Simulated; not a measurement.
## Cu2O (Cuprite): equation of state with RPBE+D4

**Experimental background.**

From “Phonons, Nature of Bonding and Their Relation to Anomalous Thermal Expansion Behavior of M2O (M=Au, Ag, Cu)”, 2013, arxiv:1311.4701, for a bulk crystal of Cu2O: bulk modulus 112 GPa.

The system is Cu2O (Cuprite).

```xyz
6
Lattice="4.2600 0.0000 0.0000 0.0000 4.2600 0.0000 0.0000 0.0000 4.2600" Properties=species:S:1:pos:R:3 pbc="T T T"
Cu    3.1950    1.0650    3.1950
Cu    3.1950    3.1950    1.0650
Cu    1.0650    3.1950    3.1950
Cu    1.0650    1.0650    1.0650
O     2.1300    2.1300    2.1300
O     0.0000    0.0000    0.0000
```

| Quantity | Value |
| --- | --- |
| Program | unnamed code |
| Task | equation of state |
| Functional | RPBE |
| Dispersion | D4 |
| Potentials or basis | built-in PAW |
| Cutoff | 420 eV |
| Density cutoff | 1680 eV |
| k mesh | 6 × 6 × 6 |
| Occupations | fermi-dirac, width 0.05 eV |
| Spin | no spin polarisation |

```
Equilibrium volume                      : 12.85 Å³/atom
Bulk modulus                            : 119 GPa
Pressure derivative of the bulk modulus : 4.8
```

Energy against volume, from the lowest point:
| volume (Å³/atom) | energy (meV/atom) |
| --- | --- |
| 12.112 | 17.46 |
| 12.369 | 7.06 |
| 12.627 | 1.42 |
| 12.885 | 0.00 |
| 13.142 | 2.40 |
| 13.400 | 8.16 |
| 13.658 | 16.88 |

All runs of the series together: 17 s on 2 threads of Intel(R) Xeon(R) CPU @ 2.60GHz (Ice Lake), on a shared host.

Measured bulk modulus of Cu2O: 112 GPa (quoted in “Phonons, Nature of Bonding and Their Relation to Anomalous Thermal Expansion Behavior of M2O (M=Au, Ag, Cu)”, 2013, arxiv:1311.4701). This calculation gives 119 GPa (+6.2 %). The fit is for a static lattice scaled at fixed shape and fixed fractional positions.

Caveat: the potentials were made for another functional, which shifts forces and pressure; the run has no spin polarisation.
